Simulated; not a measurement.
## SrSi squeezed and stretched

A database entry relaxed whole under r2SCAN (Cmcm):

```
CELL_PARAMETERS angstrom
2.41200 -5.66607 0.00000
2.41200 5.66607 0.00000
0.00000 0.00000 4.05257
ATOMIC_POSITIONS crystal
Sr 0.63858 0.36142 0.25000
Sr 0.36142 0.63858 0.75000
Si 0.93629 0.06371 0.25000
Si 0.06371 0.93629 0.75000
```

The cell was scaled uniformly, its shape held, and the atoms relaxed at each volume with plane-wave PAW DFT (r2SCAN, 500 eV, 8×8×8 Γ-centred mesh, fermi-dirac occupations of width 0.100 eV; no spin, no spin-orbit coupling). One row is withheld.

| volume (Å³/atom) | energy over the lowest (meV/atom) | pressure (GPa) |
| --- | --- | --- |
| 26.031 | 16.2 | 3.31 |
| 26.585 | 7.0 | 2.09 |
| 27.138 | ? | ? |
| 27.692 | 0.0 | 0.00 |
| 28.246 | 1.6 | -0.89 |
| 28.800 | 6.1 | -1.69 |
| 29.354 | 13.2 | -2.40 |

Problem. Fit the pressures of the other rows to the third-order Birch-Murnaghan form.

Solution. With f = [(V₀/V)^(2/3) − 1]/2 and P = 3B₀f(1 + 2f)^(5/2)[1 + 3(B₀′ − 4)f/2], least squares gives V₀ = 27.69 Å³ an atom, B₀ = 46.7 GPa and B₀′ = 4.4; the rows miss the fit by less than 0.01 GPa. The slope of the energies differs from these pressures by less than 0.05 GPa.

Problem. What does the withheld row hold?

Solution. The fit gives 0.98 GPa at 27.138 Å³; the run gave 0.99 GPa and 1.7 meV an atom.

Caveats: the shape of the cell was held, so B₀ is an upper bound where the axes differ in stiffness; 0 K, fixed nuclei; the symmetry was kept, and this need not be the phase that is stable at 0 K; one mesh for all volumes; pressure is positive in compression.

Cost: 8 timed runs behind this (inputs of 4 atoms) took 43 to 63 s of wall time each (median 61 s), on 2 threads of Arm Neoverse V2. Launch command: `dft run input.yaml --threads 2 --pin off --max-ram 5632MiB --backend cpu --events-out ev --progress --plain --runs-dir out`. The hosts were shared with other jobs. The program was a development build.
